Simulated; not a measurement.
Runs of the program on IrO2. The structure is cubic, space group Pa-3 (No. 205). The conventional cell has a = 4.903 Å, b = 4.903 Å, c = 4.903 Å, α = 90.00°, β = 90.00°, γ = 90.00°. Ir (site symmetry -3) is surrounded by 6 O at 2.01 Å. O (site symmetry 3) has 3 Ir at 2.01 Å as nearest neighbours. Measurements of this composition are mostly on another form, of space group No. 136.

```tsv
task	level	U	cell	k mesh	hubbard projectors	double counting	gap on the mesh (eV)	pressure (GPa)	largest force (eV/Å)
single point	PBEsol	-	as given	5 × 5 × 5	-	-	none	(c)	(a)
single point	PBEsol+U	Ir d U = 5 eV	as given	5 × 5 × 5	ortho-atomic (the default)	fll (the default)	none	-4.8	(d)
single point	PBEsol+U	Ir d U = 3 eV	as given	5 × 5 × 5	ortho-atomic (the default)	fll (the default)	none	-6.6	0.03
relaxation of cell and atoms	PBEsol+D4	-	relaxed	6 × 6 × 6	-	-	none	0.0	-
single point	PBEsol+U	Ir d U = 4 eV	as given	5 × 5 × 5	ortho-atomic (the default)	fll (the default)	none	-5.8	0.08
single point	PBEsol+U	Ir d U = 2 eV	as given	5 × 5 × 5	ortho-atomic (the default)	fll (the default)	none	-7.3	0.01
single point	PBE	-	as given	5 × 5 × 5	-	-	none	2.9	0.03
single point	PBEsol+U	Ir d U = 6 eV	as given	5 × 5 × 5	ortho-atomic (the default)	fll (the default)	none	-3.5	(b)
```

Alike in all rows: potentials or basis built-in PAW; no spin polarisation; cutoff (eV) 420; smearing fermi-dirac 0.05 eV.

Q: Estimate the missing entries.

A: (a) 0.07; (b) 0.19; (c) -8.0; (d) 0.13.

Caveats: the PAW data sets come from PBE, with cores solved anew for the run's functional, which leaves a small shift of forces and pressure (some runs); U without spin polarisation on a metal has little footing (some runs); the plane-wave basis is chosen anew once the cell has moved, so the energies of steps on either side of that aren't comparable (some runs); pairwise dispersion overbinds metals, which lowers pressure and volume (some runs).

A k mesh can miss the band edges, and the runs leave out spin-orbit coupling on Ir.

A gap of «none» marks a metal or a gap under the smearing width.

Wall time of the runs with 12 atoms in the input: PBEsol single point, 1.9 s; PBE single point, 2.4 s; PBEsol+U single point (5 runs), 2.9 to 3.5 s each; PBEsol+D4 cell relaxation, 25 s. They ran on 4 threads of Arm Neoverse V1. Launch command: `dft run input.yaml --threads 4 --pin off --max-ram 11264MiB --backend cpu --events-out ev --progress --plain --runs-dir out`. Each time covers all that its run computed. The hosts were shared, and the program was a development build.
